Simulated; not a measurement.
# CuPd (Skaergaardite) (Pm-3m): band structure with PBE

Aim: the band structure of CuPd (Skaergaardite) with PBE.

Everything below comes from runs of the program. Logs are shortened: lines on timing, memory, paths and dates and some standing lists are left out, and cuts for length are marked.

## (1) Starting point

Symmetry: Pm-3m, No. 221, cubic system. Conventional cell: a = 2.988 Å, b = 2.988 Å, c = 2.988 Å, α = 90.00°, β = 90.00°, γ = 90.00°. Pd (site symmetry m-3m) has 8 Cu at 2.59 Å as nearest neighbours. Around Cu (site symmetry m-3m) lie 8 Pd at 2.59 Å.

## (2) Band structure, PBE

The input, input.yaml:

```yaml
crystal:
  lattice:
    - [2.988, 0.0, 0.0]
    - [0.0, 2.988, 0.0]
    - [0.0, 0.0, 2.988]
  atoms:
    - { symbol: Pd, position: [0.5, 0.5, 0.5] }
    - { symbol: Cu, position: [0.0, 0.0, 0.0] }
hamiltonian:
  xc: pbe
  pseudopotentials: { kind: paw }
kpoints:
  mp_grid: { grid: [7, 7, 7] }
  band_path:
    path:
      - [[0.0, 0.0, 0.0], [0.0, 0.5, 0.0], [0.5, 0.5, 0.0], [0.0, 0.0, 0.0], [0.5, 0.5, 0.5], [0.0, 0.5, 0.0]]
      - [[0.5, 0.5, 0.0], [0.5, 0.5, 0.5]]
    npoints: 14
scf:
  occupations: { method: fermi_dirac, width: 0.05 }
  n_extra_bands: 6
output:
  forces: true
  stress: true
  eigenvalues: true
  fatbands: false
  write_density: true
  write_potential: true
  elf: true
  volumetric_format: npy
```

Potentials or basis: built-in PAW.

The run is started by

```console
> dft run input.yaml --threads 2 --pin off --max-ram 5632MiB --backend cpu --events-out ev --progress --plain --runs-dir out
```

What it wrote:

```text
Warning: RAYON_NUM_THREADS=2 ignored (pool sized by the plan → 2); use --threads N
scf.n_extra_bands = 6 over 19 filled bands (N_el = 37.0): the run solves 25 bands
Engine: dft, aarch64-unknown-linux-gnu
Pseudopotentials: kind: paw
Pseudopotential: Pd, paw, valence charge 18, recommended cutoff 420 eV (normal), Pd.paw
Pseudopotential: Cu, paw, valence charge 19, recommended cutoff 420 eV (normal), Cu.paw
Functional definition: PBE
  parameter kappa = 0.804
  parameter beta = 0.06672455060314922
  exchange = pbe_x(kappa = kappa, mu = beta*pi^2/3)
  correlation = pbe_c(beta = beta)
Crystal: 2 atoms, lattice volume = 26.677 Å³
Basis set: ecut = 420 eV, 485 PW (Γ), exchange–correlation on 40×40×40 points (8 copies of the dense FFT grid, shifted against one another)
Bands: 25, of which v1, the nominal top of the filled ones, is band 19 counted from 1 (18 counted from 0)
Symmetry: 48 space group operations
Space group: Pm-3m (ITA 221), of the structure as read, at distance tolerance 3.0e-5 Å
k-points: 20 of 343
Non-local potential: Pd, projectors of the file, l = 0: 2, l = 1: 2, l = 2: 2, l = 3: 1
Non-local potential: Cu, projectors of the file, l = 0: 3, l = 1: 2, l = 2: 3, l = 3: 1
PAW form: soft (Blöchl's): semilocal exchange-correlation on the pseudo side does not see the compensation charge
PAW one-centre angular grid: Pd, 590 points (default); XC on 64 Gauss nodes
PAW one-centre angular grid: Cu, 590 points (default); XC on 64 Gauss nodes
Initial density: superposition of atomic densities (neutral atoms: chi_scale 0, normalization atom), corrected by the library's trained network
Initial wavefunctions: pseudopotential atomic-orbital guess
Functional: x = pbe(κ = 0.804, μ = 0.2195149727645171), c = pbe(β = 0.06672455060314922)
SCF iter   1: F=—  HF=-13598.245083 eV  |F-HF|=—  |Δ(HF+E_count)|=         —  Δρ=3.76e-3  dr2=4.05e-3  ethr=1.77e-3  ⟨swp⟩=6.0  Hψ=2116  notcnv=0
preconditioner: auto → none  [metal: Δε(μ)=0.060 eV  Ē_g=13.145 eV  σ=0.050 eV  W_gap=0.28  n_scr=6 (ndim 8)  ℏωp=32.9 eV  f_vac=0.000  D(μ)=1.82/eV (n_scr^D=18)  sad-step TF]
SCF iter   2: F=—  HF=-13598.245322 eV  |F-HF|=—  |Δ(HF+E_count)|=   2.39e-4  Δρ=2.35e-3  dr2=1.87e-3  ethr=1.10e-5  ⟨swp⟩=2.1  Hψ=810  notcnv=0  defer=4
SCF iter   3: F=—  HF=-13598.245105 eV  |F-HF|=—  |Δ(HF+E_count)|=   2.17e-4  Δρ=6.98e-4  dr2=6.63e-5  ethr=5.06e-6  ⟨swp⟩=2.1  Hψ=612  notcnv=0  defer=4
SCF iter   4: F=—  HF=-13598.245004 eV  |F-HF|=—  |Δ(HF+E_count)|=   1.02e-4  Δρ=1.35e-4  dr2=3.93e-6  ethr=1.79e-7  ⟨swp⟩=2.1  Hψ=701  notcnv=0  defer=4
iter 5 did not close the SCF: its close was put off for the readings that it lacked (scf_convergence_deferred on its scf_iter line)
SCF iter   5: F=-13598.245003 eV  HF=-13598.245003 eV  |F-HF|=9.47e-9  |Δ(HF+E_count)|=   4.96e-7  Δρ=2.28e-5  dr2=7.09e-8  ethr=1.06e-8  ⟨swp⟩=2.4  Hψ=684  notcnv=0  defer=4
SCF iter   6: F=-13598.245003 eV  HF=-13598.245003 eV  |F-HF|=6.73e-11  |Δ(HF+E_count)|=   4.89e-8  Δρ=3.89e-6  dr2=1.62e-9  ethr=1.92e-10  ⟨swp⟩=8.3  Hψ=2999  notcnv=0
SCF 1 converged in 6 iterations: F = -13598.245003 eV  dr2 = 1.62e-9
NSCF: frozen V_eff on 86 k-points
SCF converged after 6 iterations
Free energy (F): -13598.245003 eV
Harris-Foulkes:  -13598.245003 eV  (|F-HF|=6.73e-11)
Internal energy: -13598.229051 eV  (E = F + TS)
E sigma→0 (E₀):  -13598.237027 eV
Entropy (-TS):   -0.015953 eV (-7.976 meV/atom)
Fermi energy:    17.937134 eV
--- Per-component energies (eV) ---
  E_band       = -486.095286
  E_kinetic    = 814.689341
  E_local      = -5889.506328  (includes V_loc(G=0)·N_el)
  E_nonlocal   = 608.860308
  E_hartree    = 2545.640503
  E_xc         = -258.344844
  E_vxc        = -327.354083  (∫ρ·V_xc dr)
  E_paw        = -5414.721195  (= ΣΔE_a)
  E_vpaw       = -784.069267  (= ΣTr[D̂ρ^β])
  E_aug_tail   = 0.000449  (compensation charges beyond the density's cutoff)
  E_ewald      = -6004.847285
  E_smearing   = -0.015953  (= −TS)
  E_closure    = -0.000000  (closes the sum)
  Σ components = -13598.245003   (vs F -13598.245003, Δ=0.00e0)
--- Forces (eV/Å), atoms counted from 1 ---
  atom   1  Pd     0.00000000    -0.00000000     0.00000000
  atom   2  Cu    -0.00000000     0.00000000     0.00000000
  max |Σ_I F_I| component: 7.09e-29 eV/Å
--- Stress (GPa, compression-positive) ---
        4.481952      -0.000000       0.000000
       -0.000000       4.481952       0.000000
        0.000000       0.000000       4.481952
  P = ⅓ Tr σ = 4.4820 GPa (44.820 kbar)
--- Band table (eV; the first three rows and the last of 20) ---
  k-point 0: bands = ["-93.7487", "-65.8050", "-51.1244", "-51.1244", "-51.1244", "-31.5011", "-31.5011", "-31.5011", "10.1971", "13.4639", "13.4639", "15.5488", "15.5488", "15.5488", "16.8710", "16.8710", "17.8421", "17.8421", "17.8421", "26.9190", "26.9190", "26.9190", "33.9590", "33.9590", "34.8449"]
  k-point 1: bands = ["-93.7487", "-65.8040", "-51.1259", "-51.1243", "-51.1243", "-31.5186", "-31.4999", "-31.4999", "10.5863", "13.6183", "13.6539", "15.5476", "15.5476", "15.6500", "16.7121", "16.9337", "17.5043", "17.5043", "17.7312", "24.9079", "27.6962", "27.6962", "33.6889", "34.2908", "37.0455"]
  k-point 2: bands = ["-93.7485", "-65.8015", "-51.1292", "-51.1240", "-51.1240", "-31.5577", "-31.4970", "-31.4970", "11.6653", "14.0486", "14.0592", "15.5840", "15.5840", "15.9308", "16.2696", "16.8057", "16.8057", "17.0980", "17.4285", "21.7709", "29.6883", "29.6883", "33.0890", "34.2639", "38.4288"]
  k-point 19: bands = ["-93.7476", "-65.7884", "-51.1309", "-51.1309", "-51.1309", "-31.5716", "-31.5715", "-31.5715", "13.9600", "14.1610", "14.1610", "15.3585", "15.3585", "15.3657", "16.7518", "16.7518", "17.6536", "17.6536", "23.2373", "24.8217", "25.3818", "25.3818", "28.2925", "28.2925", "28.5128"]
```

Wall time 1.3 s (2 threads of Arm Neoverse V1, shared host); peak memory 0.3 GiB.

What came out:

| Property | Result |
| --- | --- |
| Free energy | -13598.2450 eV |
| Pressure | 4.5 GPa |
| Band gap on the k mesh | none (metal or under the smearing width) |

Levels at the corners of the path, in eV from the Fermi level:
| point | band 15 | band 16 | band 17 | band 18 | band 19 | band 20 | band 21 | band 22 |
| --- | --- | --- | --- | --- | --- | --- | --- | --- |
| Γ | -1.07 | -1.07 | -0.10 | -0.10 | -0.10 | 8.98 | 8.98 | 8.98 |
| X | -1.91 | -1.91 | -1.55 | -0.98 | -0.56 | 1.15 | 14.63 | 15.90 |
| M | -0.98 | -0.22 | 0.06 | 0.06 | 0.89 | 0.89 | 6.78 | 6.93 |
| Γ | -1.07 | -1.07 | -0.10 | -0.10 | -0.10 | 8.98 | 8.98 | 8.98 |
| R | -1.19 | -1.19 | -0.17 | -0.17 | 6.40 | 7.99 | 7.99 | 7.99 |
| X | -1.91 | -1.91 | -1.55 | -0.98 | -0.56 | 1.15 | 14.63 | 15.90 |
| M | -0.98 | -0.22 | 0.06 | 0.06 | 0.89 | 0.89 | 6.78 | 6.93 |
| R | -1.19 | -1.19 | -0.17 | -0.17 | 6.40 | 7.99 | 7.99 | 7.99 |
